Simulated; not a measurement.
# CuCl: levels along high-symmetry lines

```
CELL_PARAMETERS angstrom
0.00000 2.55590 2.55590
2.55590 0.00000 2.55590
2.55590 2.55590 0.00000
ATOMIC_POSITIONS crystal
Cu 0.00000 0.00000 0.00000
Cl 0.50000 0.50000 0.50000
```

Atoms are numbered in the order listed.

Conventional cell: a = 5.112 Å, b = 5.112 Å, c = 5.112 Å, α = 90.00°, β = 90.00°, γ = 90.00°. Cu (atom 1) has 6 Cl at 2.56 Å as nearest neighbours. Cl (atom 2) has 6 Cu at 2.56 Å as nearest neighbours.

The cell is the one relaxed in the Materials Project (mp-571386), not relaxed further here; entries there can be hypothetical.

Theory: DFT, r2SCAN, all-electron LAPW, scalar-relativistic.

Settings: a Γ-centred 9×9×9 k mesh, Fermi–Dirac smearing of 0.02 eV, basis error target 0.5 meV/atom, no spin polarisation.

Points in fractions of the reciprocal vectors of this cell: Γ (0, 0, 0), X (0.5, 0, 0.5), U (0.625, 0.25, 0.625), K (0.375, 0.375, 0.75), L (0.5, 0.5, 0.5), W (0.5, 0.25, 0.75). The path joins them by straight lines in the order Γ–X–U–K–Γ–L–W–X; legs that retrace an earlier one aren't tabulated. Energies are in eV from the top of the valence band.

(1) Is there a gap, and where are the band edges?

(2) List the levels between -20 and 6.5 eV at the symmetry points.

Answers

(1) 0.85 eV, indirect from L (0.5, 0.5, 0.5) to Γ.

(2) 
Γ: -18.05, -3.85 (×3), -1.59 (×3), -1.56 (×2), 0.85
X: -17.10, -6.86, -5.00 (×2), -2.01, -1.38, -1.10 (×2), -0.99, 1.20, 6.45
U: -17.09, -6.48, -6.20, -5.06, -1.55, -1.15, -1.09, -1.00, -0.81, 2.70
K: -17.09, -6.48, -6.20, -5.06, -1.55, -1.15, -1.09, -1.00, -0.81, 2.70
L: -17.26, -7.62, -4.98 (×2), -1.21 (×2), -1.09, 0.00 (×2), 3.54
W: -17.06, -6.13 (×2), -5.73, -1.29 (×2), -1.10, -1.09, -0.96, 3.59

Timing: the run behind this (2 atoms in its input) took 8 s of wall time on one thread of Intel Xeon 6975P-C (Granite Rapids), with a peak memory of 0.39 GiB. Command: `dft run input.yaml --threads 1 --pin off --max-ram 2048MiB --backend cpu --events-out ev --progress --plain --runs-dir out`. The host was shared with other jobs. The program was a development build.
